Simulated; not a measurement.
TaCuN2:

```xyz
4
Lattice="1.5680 0.9053 5.8127 -1.5680 0.9053 5.8127 0.0000 -1.8106 5.8127" Properties=species:S:1:pos:R:3 pbc="T T T"
Ta    0.0000    0.0000    8.7190
Cu    0.0000    0.0000    0.0000
N     0.0000    0.0000   15.3629
N     0.0000    0.0000    2.0751
```

- Program: an electronic-structure code
- Task: single point
- Functional: PBE
- Potentials or basis: built-in PAW
- Cutoff: 420 eV (not typed: the program's choice for these potentials)
- k mesh: 10 × 10 × 10
- Occupations: fermi-dirac, width 0.05 eV
- Spin: no spin polarisation

On this cell: pressure 24.3 GPa; largest force 6.570 eV/Å; band gap on the k mesh 1.01 eV, indirect (least direct gap 1.44 eV).

The same run follows on a disturbed copy (atoms moved at random, drawn with an rms of 0.05 Å):

```
Ta Cu N
1.0
     1.56800    0.90529    5.81267
    -1.56800    0.90529    5.81267
     0.00000   -1.81057    5.81267
Ta Cu N
1 1 2
Cartesian
  -0.0641 0.0351 8.7290
  -0.0101 -0.0028 0.0332
  0.0039 0.0248 15.3595
  0.0374 -0.0056 2.0913
```

What changes?

The energy moves by +54.0 meV/atom; pressure 27.0 GPa; largest force 7.211 eV/Å; band gap on the k mesh 1.20 eV, indirect (least direct gap 1.39 eV).

Forces in eV/Å, atoms in the order of the input:
```
Ta   1.473 -0.476  0.250
Cu   0.114  0.014 -0.138
N   -0.183 -0.379  6.910
N   -1.405  0.842 -7.022
```

Stress tensor (GPa, compression positive):
```
37.01 -1.90  3.18
-1.90 33.25 -3.19
 3.18 -3.19 10.64
```

Caveats: spin-orbit coupling is left out, which moves the levels of the heavy elements; so large a pressure means that the cell lies far from this level's equilibrium, or that cutoff or potentials fall short (some runs); forces of over 1 eV/Å show positions far from the minimum, so gaps and moduli don't describe the material at rest (some runs).

A k mesh can miss the band edges.

Cost: of two timed runs behind this (PBE single point; inputs of 4 atoms), the shorter needed 4.8 s of wall time and the longer 52 s, on 2 threads of Intel Xeon at 2.7 GHz. Launch command: `dft run input.yaml --threads 2 --pin off --max-ram 5120MiB --backend cpu --events-out ev --progress --plain --runs-dir out`. The hosts were shared with other jobs. The program was a development build.
